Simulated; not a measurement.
**Calculated coordination and S-33 quadrupole coupling for Li6PS5I**

Cell: a Materials Project structure (computed, not necessarily an observed phase), atoms as given.

Space group F-43m (No. 216); a = 10.3530 Å.

```
site  Wyckoff  site symmetry       x       y       z
  Li      24g           2.mm  0.7500  0.2500  0.9767
   P       4b           -43m  0.5000  0.5000  0.5000
  S8      16e            .3m  0.6148  0.6148  0.6148
 S12       4c           -43m  0.7500  0.2500  0.7500
   I       4a           -43m  0.0000  0.0000  0.0000
```

One atom of each set is listed; the run and its k-mesh use a cell of 13 atoms with edges of 7.32, 7.32, 7.32 Å.

Method: Kohn–Sham DFT, PBE, plane waves and PAW, scalar-relativistic, 420 eV cutoff, Γ-centred 5×5×5 k-points, Fermi–Dirac smearing 0.02 eV.

Q(S-33) = -69.40 mb.

**Question.** Rank these S sites by |C_Q|, smallest first.
A. S12: 6 Li at 2.35 Å
B. S8: 1 P at 2.06 Å, 3 Li at 2.44 Å

**Answer.** A (0 MHz, η = –), B (33.9 MHz, η = 0.00).

An axis of threefold or higher order runs through S8, so V_zz lies along it and η is zero. S12 sits on a cubic site, where every gradient vanishes.

Timing: the run behind this (13 atoms in its input) took 15 s of wall time on one thread of Arm Neoverse V2. Launch command: `dft run input.yaml --threads 1 --pin off --max-ram 2560MiB --backend cpu --events-out ev --progress --plain --runs-dir out`. The host was shared with other jobs. The program was a development build.
